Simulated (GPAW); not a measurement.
The system is TaN.

```
Ta N
1.0
     2.92177    0.00000    0.00000
    -1.46088    2.53033    0.00000
     0.00000    0.00000    5.91652
Ta N
2 2
Cartesian
  0.0000 0.0000 2.9583
  0.0000 0.0000 0.0000
  0.0000 1.6869 1.4791
  1.4609 0.8434 4.4374
```

The cell comes from a database or a generator and needn't be the stable form of this composition.

- Program: GPAW 26.7.0
- Task: relaxation of cell and atoms
- Functional: RPBE
- Potentials or basis: the program's PAW data sets (release 1.2.1) made for this functional
- Cutoff: 800 eV
- Basis: pw
- k mesh: 7 × 7 × 4
- Occupations: fermi-dirac, width 0.05 eV
- Spin: no spin polarisation

At the start: pressure 4.1 GPa; volume 10.94 Å³/atom.

Problem. Where does the relaxation end?

Solution. Over 4 steps the energy falls by 2.6 meV/atom and the volume is 11.07 Å³/atom (+1.3 %); space group P6_3/mmc (No. 194, to 0.05 Å).

The path:
```
step  energy change (eV)  largest force (eV/Å)  pressure (GPa)  volume (Å³)
   1              0.0000                0.0000            4.15        43.74
   2             -0.0038                0.0000            3.11        43.87
   3             -0.0102                0.0000           -0.02        44.29
   4             -0.0102                0.0000           -0.07        44.30
```

Final structure:
```yaml
crystal:
  lattice:
    - [2.93084, 0.00000, 0.00000]
    - [-1.46542, 2.53819, 0.00000]
    - [0.00000, 0.00000, 5.95478]
  atoms:
    - { symbol: Ta, position: [0.00000, 0.00000, 0.50000] }
    - { symbol: Ta, position: [0.00000, 0.00000, 0.00000] }
    - { symbol: N, position: [0.33333, 0.66667, 0.25000] }
    - { symbol: N, position: [0.66667, 0.33333, 0.75000] }
```

Caveat: the real-space grid changes only in steps as the cell moves.

The RPBE cell relaxation behind this (4 atoms in its input) took 1.8 min on one thread of Arm Neoverse V2. The host was shared with other jobs.
